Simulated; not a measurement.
A plane-wave DFT run (scalar-relativistic PAW potentials unless the input names others): input and command.

```yaml
crystal:
  lattice:
    - [0.0, 3.5681646, 3.5681646]
    - [3.5681646, 0.0, 3.5681646]
    - [3.5681646, 3.5681646, 0.0]
  atoms:
    - { symbol: Rb, position: [0.0, 0.0, 0.0] }
    - { symbol: Br, position: [0.5, 0.5, 0.5] }
basis:
  ecutwfc: 500
kpoints:
  mp_grid: { grid: [6, 6, 6] }
hamiltonian:
  xc: r2scan
scf:
  occupations: { method: gaussian, width: 0.02 }
  NELM: 60
  max_iter: 75
output:
  forces: true
  eigenvalues: true
  stress: true
```

```bash
dft run input.yaml --threads 1 --pin off --max-ram 1331MiB --backend cpu --events-out ev --progress --plain --runs-dir out
```

**Question.** What is wrong with this input?

**Answer.** The program refuses it, because of a keyword of another program (scf.NELM: not typed → 60). Without that key it is accepted.

Abridged log:
```
Error: YAML parse error: error: line 17 column 3: unknown field `NELM`, expected one of max_iter, algorithm, n_extra_bands, self_checks, convergence, lower_state_search, omitted_lower_state_checks, lower_solution_reach, mixing, occupations, eigensolver, initial_density, exx
  --> <input>:17:3
   |
15 | scf:
16 |   occupations: { method: gaussian, width: 0.02 }
17 |   NELM: 60
   |   ^ unknown field `NELM`, expected one of max_iter, algorithm, n_extra_bands, self_checks, convergence, lower_state_search, omitted_lower_state_checks, lower_solution_reach, mixing, occupations, eigensolver, initial_density, exx
18 |   max_iter: 75
19 | output:
   |
```